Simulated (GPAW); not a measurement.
# HfS2 (P-3m1) in GPAW: settings compared, part 3 of 3

GPAW 26.7.0. The steps go on from the part before.

**4. Wannier90, revPBE**

Input file run.py:

```python
import json
import numpy as np
import subprocess
from ase.dft.bandgap import bandgap
from ase.io import read, write
from ase.units import GPa
from gpaw import GPAW, PW
from gpaw.wannier.wannier90 import Wannier90

atoms = read('POSCAR')

calc = GPAW(mode=PW(600),
            xc='revPBE',
            kpts={'size': (8, 8, 5), 'gamma': True},
            occupations={'name': 'fermi-dirac', 'width': 0.05},
            nbands=24,
            convergence={'density': 1e-05, 'energy': 1e-05},
            maxiter=150,
            txt='gpaw.txt')
atoms.calc = calc
energy = atoms.get_potential_energy()
forces = atoms.get_forces()
stress = atoms.get_stress()
calc.write('gs.gpw')
write('result.traj', atoms)
print(f'Energy: {energy:.6f} eV')
print('Forces (eV/A):')
print(forces.round(4))
print('Stress (GPa):', (stress / GPa).round(3))
print('Fermi level:', round(calc.get_fermi_level(), 4), 'eV')
print(f'Gap: {bandgap(calc)[0]:.4f} eV, direct: {bandgap(calc, direct=True)[0]:.4f} eV')

nwann = sum(2 * l + 1 for setup in calc.setups for n, l in zip(setup.n_j, setup.l_j) if n > 0)
nbands = nwann + 8
full = calc.fixed_density(kpts={'size': (4, 4, 4), 'gamma': True}, symmetry='off', nbands=nbands + 6,
                          convergence={'bands': nbands, 'eigenstates': 1e-7}, txt='full.txt')
frozen = min(1.0, full.eigenvalues()[0, :, nwann].min() - full.get_fermi_level() - 0.01)  # at most nwann bands inside
w90 = Wannier90(full, seed='w90', bands=range(nbands), spin=0)
w90.write_input(num_iter=500, dis_num_iter=500, dis_froz_max=frozen, search_shells=40)
subprocess.run(['wannier90.x', '-pp', 'w90'], check=True)
w90.write_projections()
w90.write_eigenvalues()
w90.write_overlaps()
subprocess.run(['wannier90.x', 'w90'], check=True)

words = open('w90_hr.dat').read().split('\n', 1)[1].split()
nr = int(words[1])
degeneracy = np.array(words[2:2 + nr], float)
hr = np.array(words[2 + nr:], float).reshape((nr, nwann, nwann, 7))
R, H = hr[:, 0, 0, :3], (hr[..., 5] + 1j * hr[..., 6]) / degeneracy[:, None, None]
path = atoms.cell.bandpath('GMKGALHA,LM,KH', npoints=40, eps=1e-4)
interp = np.array([np.linalg.eigvalsh(np.einsum('r,rji->ij', np.exp(2j * np.pi * R @ k), H)) for k in path.kpts])
exact = calc.fixed_density(kpts=path, symmetry='off', nbands=nwann + 6, convergence={'bands': nwann, 'eigenstates': 1e-7},
                           txt='bands.txt').band_structure().energies[0, :, :nwann]
print(f'Frozen window up to {frozen:.3f} eV over the Fermi level')
window = exact < calc.get_fermi_level() + frozen
miss = abs(interp - exact)[window]
print(f'{nwann} functions; bands in the frozen window, Wannier less DFT: mean {miss.mean():.4f} eV, largest {miss.max():.4f} eV')
json.dump({'interp': interp.tolist(), 'exact': exact.tolist(), 'kpts': path.kpts.tolist(), 'miss': [miss.mean(), miss.max()],
           'onsite': H[abs(R).sum(1).argmin()].diagonal().real.tolist()}, open('wannier.json', 'w'))
```

Input file POSCAR:

```
HfS2
1.0
    3.6396641800      0.0000000000      0.0000000000
   -1.8198320900      3.1520416411      0.0000000000
    0.0000000000      0.0000000000      6.0555624700
Hf S
1 2
Direct
    0.0000000000      0.0000000000      0.0000000000
    0.3333333333      0.6666666667      0.2360479500
    0.6666666667      0.3333333333      0.7639520500
```

Potentials or basis: the program's PAW data sets (release 1.2.1) made for this functional, pw.

Launch:

```
OMP_NUM_THREADS=1 python run.py
```

gpaw.txt:

```text
__  _  _
 | _ |_)|_||  |
 |__||  | ||/\| - 26.7.0

Input parameters:
  mode=PW(ecut=600.0),
  convergence={'density': 1e-05, 'energy': 1e-05},
  kpts=MonkhorstPack(size=(8, 8, 5), gamma=True),
  maxiter=150,
  nbands=24,
  occupations=Occupations(name='fermi-dirac', width=0.05),
  xc=XC(name='revPBE')

Diagonalizing LCAO Hamiltonian
Converting LCAO to pw mode

            S

        S

       Hf

Atoms  # Å, Bohr magnetons
|   | symbol |         x |        y |        z |    initial magnetic moments |
|---|--------|-----------|----------|----------|-----------------------------|
| 0 |     Hf |  0.000000 | 0.000000 | 0.000000 | ( 0.0000,  0.0000,  0.0000) |
| 1 |      S | -0.000000 | 2.101361 | 1.429403 | ( 0.0000,  0.0000,  0.0000) |
| 2 |      S |  1.819832 | 1.050681 | 4.626159 | ( 0.0000,  0.0000,  0.0000) |

Unit cell  # Å
| periodic |         x |        y |        z |  lengths |     angles |
|----------|-----------|----------|----------|----------|------------|
[... 175 lines left out ...]
  Entropy:          -0.000000
  Spinorbit:         0.000000
  ----------------------------
  Free energy:     -19.520870
  Extrapolated:    -19.520870

dipole moment: (-6.604745, -11.439755, -21.977549)  # |e|*Ang

Fermi level: 5.512
Eigenvalues  # (at kpt = [0.000, 0.000, 0.000])
| band index |      eig [eV] | occ [0-2] |
|------------|---------------|-----------|
|          0 |       -57.019 |     2.000 |
|        ... |               |           |
|          4 |        -8.093 |     2.000 |
|          5 |        -6.460 |     2.000 |
|          6 |         0.393 |     2.000 |
|          7 |         2.151 |     2.000 |
|          8 |         2.151 |     2.000 |
|          9 |         4.823 |     2.000 |
[... 8 lines left out ...]
|         18 |        10.853 |     0.000 |
|         19 |        14.526 |     0.000 |
|        ... |               |           |
|         23 |        19.093 |     0.000 |

Gap: 1.262 eV
Transition (v -> c):
  (s=0, k=5, n=11, [0.12, 0.00, 0.00]) -> (s=0, k=39, n=12, [0.50, 0.50, 0.40])
Direct/indirect transitions are different
Direct gap: 1.974 eV
Transition at: (s=0, k=12, n=11, [0.25, 0.00, -0.20])

Forces  # eV/Ang
|        x |        y |        z |
|----------|----------|----------|
| -0.00000 |  0.00000 |  0.00000 |  # Hf   0
| -0.00000 | -0.00000 |  0.33244 |  # S    1
|  0.00000 |  0.00000 | -0.33244 |  # S    2

Stress tensor  # eV/Ang^3
|         x |         y |         z |
|-----------|-----------|-----------|
| -0.022256 |  0.000000 |  0.000000 |
|  0.000000 | -0.022256 | -0.000000 |
|  0.000000 | -0.000000 | -0.027090 |

# Writing to gs.gpw (mode='')
```

bands.txt:

```text
Diagonalizing LCAO Hamiltonian
Converting LCAO to pw mode
convergence criteria:
- Maximum integral of absolute [eigenst]ate change: 1e-07 eV^2 / valence electron
maximum number of iterations: 150

SCF iterations
|iter     | |      energy | eigst |  dens |
|---------|-|-------------|-------|-------|
|iter:   1| |             | +1.48 |       |
[... 50 lines left out ...]
         [0.5       , 0.        , 0.5       ],
         [0.5       , 0.        , 0.33333333],
         [0.5       , 0.        , 0.16666667],
         [0.5       , 0.        , 0.        ],
         [0.33333333, 0.33333333, 0.        ],
         [0.33333333, 0.33333333, 0.16666667],
         [0.33333333, 0.33333333, 0.33333333],
         [0.33333333, 0.33333333, 0.5       ]])),
  maxiter=150,
  nbands=27,
  occupations=Occupations(name='fermi-dirac', width=0.05),
  symmetry=Symmetry(point_group=False, time_reversal=False),
  xc=XC(name='revPBE')
```

Results:

```
Free energy             : -19.5209 eV
Pressure                : 3.8 GPa
Largest force           : 0.332 eV/Å
Band gap on the k mesh  : 1.26 eV, indirect (least direct gap 1.97 eV)
Band gap along the path : 1.24 eV, indirect (least direct gap 2.04 eV)
Total Wannier spread    : 24.79 Å² over 21 functions
```

Forces in eV/Å, atoms in the order of the input:
```
Hf   0.000  0.000  0.000
S    0.000  0.000  0.332
S    0.000  0.000 -0.332
```

Levels at the corners of the path, in eV from the valence-band top:
```
point  band 10  band 11  band 12  band 13  band 14  band 15
    Γ    -0.06    -0.04    -0.04     2.07     2.07     2.77
    M    -2.35    -1.72    -1.23     1.39     4.10     4.13
    K    -2.00    -2.00    -1.61     2.69     3.78     3.78
    Γ    -0.06    -0.04    -0.04     2.07     2.07     2.77
    A    -1.54    -0.12    -0.12     2.04     2.04     3.02
    L    -2.24    -1.06    -0.90     1.24     4.09     4.16
    H    -2.00    -1.74    -1.74     2.84     3.51     3.51
    A    -1.54    -0.12    -0.12     2.04     2.04     3.02
    L    -2.24    -1.06    -0.90     1.24     4.09     4.16
    M    -2.35    -1.72    -1.23     1.39     4.10     4.13
    K    -2.00    -2.00    -1.61     2.69     3.78     3.78
    H    -2.00    -1.74    -1.74     2.84     3.51     3.51
```

Wannier centres (Å) and spreads (Å²):
| function | x | y | z | spread |
| --- | --- | --- | --- | --- |
| 1 | -0.025 | -0.030 | 0.028 | 0.155 |
| 2 | -0.949 | -0.260 | -0.150 | 1.804 |
| 3 | -0.005 | 0.047 | 0.023 | 0.600 |
| 4 | -0.015 | 0.032 | -0.027 | 0.581 |
| 5 | 0.020 | 0.012 | -0.021 | 0.584 |
| 6 | -0.496 | 0.825 | 0.014 | 1.815 |
| 7 | -0.028 | 0.148 | -1.074 | 1.835 |
| 8 | 0.870 | -0.401 | -0.254 | 1.760 |
| 9 | 0.672 | 0.714 | 0.124 | 1.809 |
| 10 | -0.020 | -0.185 | -0.170 | 1.176 |
| 11 | -0.091 | 0.097 | 1.076 | 1.835 |
| 12 | 0.128 | -0.052 | 0.157 | 1.248 |
| 13 | -0.058 | -0.946 | 0.274 | 1.750 |
| 14 | -0.001 | 2.102 | 0.950 | 1.084 |
| 15 | 0.000 | 2.658 | 1.697 | 0.947 |
| 16 | -0.482 | 1.823 | 1.697 | 0.945 |
| 17 | 0.483 | 1.822 | 1.697 | 0.943 |
| 18 | 1.819 | 1.052 | 5.106 | 1.084 |
| 19 | 1.820 | 0.493 | 4.359 | 0.942 |
| 20 | 2.302 | 1.329 | 4.359 | 0.946 |
| 21 | 1.338 | 1.329 | 4.359 | 0.947 |

Caveat: spin-orbit coupling is left out, which moves the levels of the heavy elements; this functional lacks dispersion, which binds the layers, so the pressure and a relaxed spacing across them are unreliable.

**5. Overview**

| task | level | potentials or basis | U | cell | k mesh | cutoff (eV) | smearing | kernel | eta | response ecut | scissors | response k mesh | gap on the mesh (eV) |
| --- | --- | --- | --- | --- | --- | --- | --- | --- | --- | --- | --- | --- | --- |
| optical spectrum | PBE+U | GPAW PAW data sets (gpaw-data 1.2.1), pw | Hf d U = 8 eV | atoms moved at random, drawn with an rms of 0.02 Å | 7 × 7 × 4 | 400 | fermi-dirac 0.001 eV | RPA | 0.1 eV | 40 eV | 1 eV | 13 × 13 × 7 | 2.64 |
| optical spectrum by the Bethe-Salpeter equation | PBE+U | GPAW PAW data sets (gpaw-data 1.2.1), pw | Hf d U = 8 eV | atoms moved at random, drawn with an rms of 0.02 Å | 7 × 7 × 4 | 400 | fermi-dirac 0.001 eV | - | 0.1 eV | 50 eV | 1 eV | 6 × 6 × 3 | - |
| wannier90 | revPBE | the program's PAW data sets (release 1.2.1) made for this functional, pw | - | as given | 8 × 8 × 5 | 600 | fermi-dirac 0.05 eV | - | - | - | - | - | 1.26 |

Alike in all rows: no spin polarisation.

Caveats: spin-orbit coupling is left out, which moves the levels of the heavy elements; the long-wavelength limit can be off by several per cent where d states take part (some runs); response on these states lacks terms of the Hamiltonian (some runs); an odd mesh through Γ misses points on the zone boundary, where band edges often lie (some runs); independent-particle spectra lack excitons (some runs); the band lists can cut through equal levels, which moves peak heights (some runs); on so coarse a mesh excitons come out too strongly bound (some runs).

Total energies depend on the potentials used, so only differences within one code and one set of settings carry meaning.

**6. Against experiment**

Step 4. Against the measured gap of HfS2, 1.96 eV (indirect; quoted in “Stress-Tuned Optical Transitions in Layered 1T-MX2 (M=Hf, Zr, Sn; X=S, Se) Crystals”, 2022, pmc:9565717), the calculated 1.24 eV is off by -0.72 eV. Spin-orbit coupling on Hf is left out. The value is that of revPBE, without temperature or zero-point motion. Semilocal functionals fall short of measured gaps as a rule. The cell is a database's relaxed one, not the measured one, which moves gaps too.
